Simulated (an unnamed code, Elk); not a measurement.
**Core levels of InTe**

```
In Te
1.0
     0.00000    3.11983    3.11983
     3.11983    0.00000    3.11983
     3.11983    3.11983    0.00000
In Te
1 1
Direct
  0.00000 0.00000 0.00000
  0.50000 0.50000 0.50000
```

Atom numbers follow the list: In1, Te2.

Conventional cell: a = 6.240 Å, b = 6.240 Å, c = 6.240 Å, α = 90.00°, β = 90.00°, γ = 90.00°. Around In (atom 1) lie 6 Te at 3.12 Å. Te (atom 2) has 6 In at 3.12 Å as nearest neighbours.

The cell is the one relaxed in the Materials Project (mp-2597), not relaxed further here; entries there can be hypothetical.

All numbers below come from DFT, PBE, all-electron APW+lo, Dirac cores, scalar-relativistic bands in Elk 11.2.3 with local patches.

Sampling and basis: a Γ-centred 9×9×9 k mesh, Fermi–Dirac smearing of 0.0544 eV, R·Kmax = 8 on the mean sphere radius, lmax = 10, no spin polarisation; the unnamed code's LAPW agrees with Elk's plain run of this crystal in finding no gap (where the two part, Elk's levels and gaps are left out).

Levels are Kohn–Sham eigenvalues in eV below the Fermi level. Cores are solved by the Dirac equation on point nuclei, without Breit or QED terms; the bands are scalar-relativistic. These are initial-state values: measured binding energies are usually larger (except deep s levels of the heaviest atoms), while splittings and shifts carry over better.

In1 (sphere radius 2.60 bohr, 47.25 e inside): 1s 27733.5, 2s 4148.2, 2p1/2 3868.1, 2p3/2 3657.2, 3s 784.08, 3p1/2 671.06, 3p3/2 632.97, 3d3/2 433.15, 3d5/2 425.34, 4s 115.67

List the core levels of Te2.

1s 31602.5, 2s 4840.8, 2p1/2 4535.0, 2p3/2 4260.5, 3s 959.69, 3p1/2 834.00, 3p3/2 782.84, 3d3/2 561.23, 3d5/2 550.53, 4s 159.62, 4p1/2 116.43, 4p3/2 106.72.

What are the spin–orbit splittings of the core shells of In1?

2p 210.9 eV, 3p 38.1 eV, 3d 7.8 eV.

Wall time of the runs with 2 atoms in the input: unnamed code, 13 s. They ran on one thread (processor not recorded). The unnamed code was a development build.
